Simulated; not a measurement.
Here is a calculation.

input.yaml

```yaml
crystal:
  lattice:
    - [4.982, 0.0, 0.0]
    - [0.0, 4.982, 0.0]
    - [0.0, 0.0, 6.963]
  atoms:
    - { symbol: Si, position: [0.79897, 0.20103, 0.75] }
    - { symbol: Si, position: [0.70103, 0.70103, 0.5] }
    - { symbol: Si, position: [0.20103, 0.79897, 0.25] }
    - { symbol: Si, position: [0.29897, 0.29897, 0.0] }
    - { symbol: O, position: [0.10347, 0.23989, 0.82187] }
    - { symbol: O, position: [0.26011, 0.60347, 0.07187] }
    - { symbol: O, position: [0.89653, 0.76011, 0.32187] }
    - { symbol: O, position: [0.73989, 0.39653, 0.57187] }
    - { symbol: O, position: [0.60347, 0.26011, 0.92813] }
    - { symbol: O, position: [0.76011, 0.89653, 0.67813] }
    - { symbol: O, position: [0.39653, 0.73989, 0.42813] }
    - { symbol: O, position: [0.23989, 0.10347, 0.17813] }
hamiltonian:
  xc: pbe
  pseudopotentials: { kind: paw }
kpoints:
  mp_grid: { grid: [6, 6, 4] }
scf:
  occupations: { method: gaussian, width: 0.013 }
output:
  forces: true
  stress: true
  eigenvalues: true
  write_density: true
  write_potential: true
  elf: true
  volumetric_format: npy
```

Potentials or basis: built-in PAW.

Launch:

```sh
$ dft run input.yaml --threads 4 --pin off --max-ram 11264MiB --backend cpu --events-out ev --progress --plain --runs-dir out
```

Q: What does it give for the pressure?

A: 6.3 GPa.

Q: Predict the band gap on the k mesh.

A: 5.76 eV, direct.

Q: Predict the largest force.

A: 0.409 eV/Å.

Forces on the atoms (eV/Å):
```
Si   0.100 -0.100  0.000
Si  -0.100 -0.100  0.000
Si  -0.100  0.100  0.000
Si   0.100  0.100  0.000
O    0.094 -0.079 -0.390
O    0.079  0.094 -0.390
O   -0.094  0.079 -0.390
O   -0.079 -0.094 -0.390
O    0.094  0.079  0.390
O    0.079 -0.094  0.390
O   -0.094 -0.079  0.390
O   -0.079  0.094  0.390
```

Caveat: the pressure holds a Pulay correction of +0.5 GPa for the finite cutoff; the cell was measured hot, at 340 K. A k mesh can miss the band edges.

The PBE single point behind this (12 atoms in its input) took 2.1 s of wall time on 4 threads of AMD EPYC 9R45 (Zen 5), with a peak memory of 0.58 GiB. The host was shared, and the program was a development build.
